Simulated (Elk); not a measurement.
**LaZn (Pm-3m): nesting function**

Method: LDA, all-electron APW+lo in Elk 11.2.3 with local patches, scalar-relativistic.

The folder already holds the converged ground state and the states on this k mesh.

The species files are Elk's own with the sphere radii set to La 2.8, Zn 2.4 bohr, and with local orbitals added for empty shells (La f).

Launched as:

```sh
OMP_NUM_THREADS=1 elk
```

elk.in:

```
tasks
  105
  10

xctype
  3

rgkmax
  7.5

gmaxvr
  14.0

lmaxapw
  9

lmaxo
  7

lmaxi
  2

nrmtscf
  1.5

lradstp
  4

nempty
  21

epspot
  1e-06

epsengy
  0.0001

maxscl
  150

swidth
  0.004

lorbcnd
  .true.

nxlo
  3

sppath
  './'

avec
  7.08647296735 0.00000000000 0.00000000000
  0.00000000000 7.08647296735 0.00000000000
  0.00000000000 0.00000000000 7.08647296735

atoms
  2
  'La.in'
  1
  0.500000000000 0.500000000000 0.500000000000   0.000 0.000 0.000
  'Zn.in'
  1
  0.000000000000 0.000000000000 0.000000000000   0.000 0.000 0.000

ngridk
  12 12 12

wplot
  120 100 1
  -0.3 0.3
```

Output (shortened where marked):

```
| Elk code version 11.2.3 started |

| Current task : 105 |

Info(findsymcrys): atomic basis shift (lattice) :
  0.5000000000      0.5000000000      0.5000000000
See GEOMETRY.OUT for new atomic positions

Info(nesting):
 Nesting function N(q) written to NEST3D.OUT for plotting

 Total integrated nesting per unit volume written to NESTING.OUT

| Current task : 10 |

Info(writedos):
 Total density of states written to TDOS.OUT

 Partial density of states written to PDOS_Sss_Aaaaa.OUT
 for all species and atoms

 Spin-quantisation axis :    0.000000000       0.000000000       1.000000000

 Eigenvalues of a random matrix symmetrised with the site
 symmetries in the Yₗₘ basis written to ELMIREP.OUT for all
 species and atoms. Degenerate eigenvalues correspond to
 irreducible representations of each site symmetry group

 Interstitial density of states written to IDOS.OUT

 Fermi energy is at zero in plots

 DOS units are states/Hartree/unit cell

| Elk code stopped |
```

The tasks finished; they iterate nothing.

### Nesting function

Nesting function of a metal, sum over k of delta(e_k) delta(e_k+q) on the k mesh with Fermi-Dirac deltas of the line width, over its zone mean.

```json
{
  "Line width": "0.1088 eV"
}
```

| line | part | nesting |
| --- | --- | --- |
| Gamma-X | 0.167 | 1.522 |
| Gamma-X | 0.333 | 1.32 |
| Gamma-X | 0.5 | 1.211 |
| Gamma-X | 0.667 | 1.224 |
| Gamma-X | 0.833 | 1.226 |
| Gamma-X | 1 | 1.241 |
| X-M | 0 | 1.241 |
| X-M | 0.167 | 1.137 |
| X-M | 0.333 | 1.032 |
| X-M | 0.5 | 0.9943 |
| X-M | 0.667 | 1.004 |
| X-M | 0.833 | 0.9393 |
| X-M | 1 | 0.8973 |
| M-Gamma | 0 | 0.8973 |
| M-Gamma | 0.167 | 0.9675 |
| M-Gamma | 0.333 | 1.048 |
| M-Gamma | 0.5 | 1.092 |
| M-Gamma | 0.667 | 1.141 |
| M-Gamma | 0.833 | 1.349 |
| Gamma-R | 0.167 | 1.222 |
| Gamma-R | 0.333 | 1.078 |
| Gamma-R | 0.5 | 1.061 |
| Gamma-R | 0.667 | 0.9076 |
| Gamma-R | 0.833 | 0.7415 |
| Gamma-R | 1 | 0.6951 |
| R-X | 0 | 0.6951 |
| R-X | 0.167 | 0.7267 |
| R-X | 0.333 | 0.8571 |
| R-X | 0.5 | 0.9579 |
| R-X | 0.667 | 0.9589 |
| R-X | 0.833 | 1.06 |
| R-X | 1 | 1.241 |
| R-M | 0 | 0.6951 |
| R-M | 0.167 | 0.7123 |
| R-M | 0.333 | 0.7792 |
| R-M | 0.5 | 0.7979 |
| R-M | 0.667 | 0.7511 |
| R-M | 0.833 | 0.819 |
| R-M | 1 | 0.8973 |

Limits of these numbers: this read-out of Elk was held against a second program or published values on a few crystals only; spectra summed at the mesh points alone.

It took 23 s on 1 thread of Arm Neoverse V1, with other jobs on the host, peak memory 0.09 GiB.
